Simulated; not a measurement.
Crystal: Mg3Si.

```
Si Mg
1.0
     3.12725    0.00000    0.00000
     0.00000    4.93519    0.00000
     0.00000    0.00000    5.19634
Si Mg
1 3
Direct
  0.50000 0.00000 0.16437
  0.50000 0.50000 0.84138
  0.00000 0.50000 0.32648
  0.00000 0.00000 0.66778
```

The cell comes from a database or a generator and needn't be the stable form of this composition.

Base run:

| Quantity | Value |
| --- | --- |
| Program | unnamed code |
| Functional | PBEsol |
| Potentials or basis | all-electron LAPW, scalar-relativistic |
| Cutoff | 117 eV |
| Density cutoff | 469 eV |
| Basis error allowed | 0.002 eV/atom |
| k mesh | 9 × 6 × 5 |
| Occupations | fermi-dirac, width 0.05 eV |
| Spin | no spin polarisation |

Its results: pressure -1.2 GPa; largest force 0.035 eV/Å.

Problem. The run is repeated on the same cell with these changes: functional from PBEsol to LDA. What comes out?

Solution. Pressure -2.7 GPa; largest force 0.035 eV/Å.

LDA binds more tightly than PBEsol, so the same cell stands under less pressure.

Not every run made on this cell is shown here.

Wall-clock times with 4 atoms in the input: PBEsol band structure, 9.4 s; LDA band structure, 10 s. They ran on 2 threads of Intel Xeon Platinum 8488C (Sapphire Rapids). The times give a sense of scale, and aren't a controlled comparison. The hosts were shared, and the program was a development build.
